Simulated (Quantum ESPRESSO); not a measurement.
Here is a Quantum ESPRESSO 7.5 calculation.

Contents of pw.in:

```
&CONTROL
  calculation = 'vc-relax'
  prefix = 'pwscf'
  outdir = './tmp'
  pseudo_dir = './pseudo'
  tprnfor = .true.
  tstress = .true.
  disk_io = 'low'
  nstep = 40
  forc_conv_thr = 0.0004
  etot_conv_thr = 1d-05
/
&SYSTEM
  ibrav = 0
  celldm(1) = 8
  nat = 2
  ntyp = 2
  ecutwfc = 52
  ecutrho = 414
  nbnd = 26
  occupations = 'smearing'
  smearing = 'fd'
  degauss = 0.00367493
  nspin = 2
  starting_magnetization(1) = 0
  starting_magnetization(2) = 0.2667
/
&ELECTRONS
  conv_thr = 4d-10
  electron_maxstep = 120
  mixing_beta = 0.3
/
&IONS
  ion_dynamics = 'bfgs'
/
&CELL
  cell_dynamics = 'bfgs'
  press = 20
  press_conv_thr = 0.3
/
ATOMIC_SPECIES
Pt   195.0840 pt_pbesol_v1.4.uspp.F.UPF
Mn    54.9380 mn_pbesol_v1.5.uspp.F.UPF
CELL_PARAMETERS alat
  0.6684906165864   0.0000000000000   0.0000000000000
  0.0000000000000   0.6684906165864   0.0000000000000
  0.0000000000000   0.0000000000000   0.8645497020163
ATOMIC_POSITIONS crystal
Pt     0.5000000000    0.5000000000    0.5000000000
Mn     0.0000000000    0.0000000000    0.0000000000
K_POINTS automatic
6 6 5 0 0 0
```

Potentials or basis: GBRV 1.5 PBEsol.

Launch:

```sh
$ OMP_NUM_THREADS=1 mpirun -n 2 pw.x -nk 2 -in pw.in > pw.out
```

Task: What does it give for the space group after relaxing (to 0.05 Å)?

Result: P4/mmm (No. 123).

Task: Estimate the net moment.

Result: 4.06 μB per cell.

Task: What does it give for the site moments?

Result: Pt +0.38; Mn +3.59 μB.

Final structure:
```
Pt Mn
1.0
     2.79090    0.00000    0.00000
     0.00000    2.79090    0.00000
     0.00000    0.00000    3.61795
Pt Mn
1 1
Direct
  0.50000 0.50000 0.50000
  0.00000 0.00000 0.00000
```

Caveat: the k mesh is coarse (spacing up to 0.37 Å⁻¹), so the values aren't converged. The run has no spin-orbit coupling, so splittings on Pt are missing.

Timing: the PBEsol cell relaxation behind this (2 atoms in its input) took 1.8 min (wall time) on 2 MPI ranks of Arm Neoverse V1. The host was shared, so the time is rough.
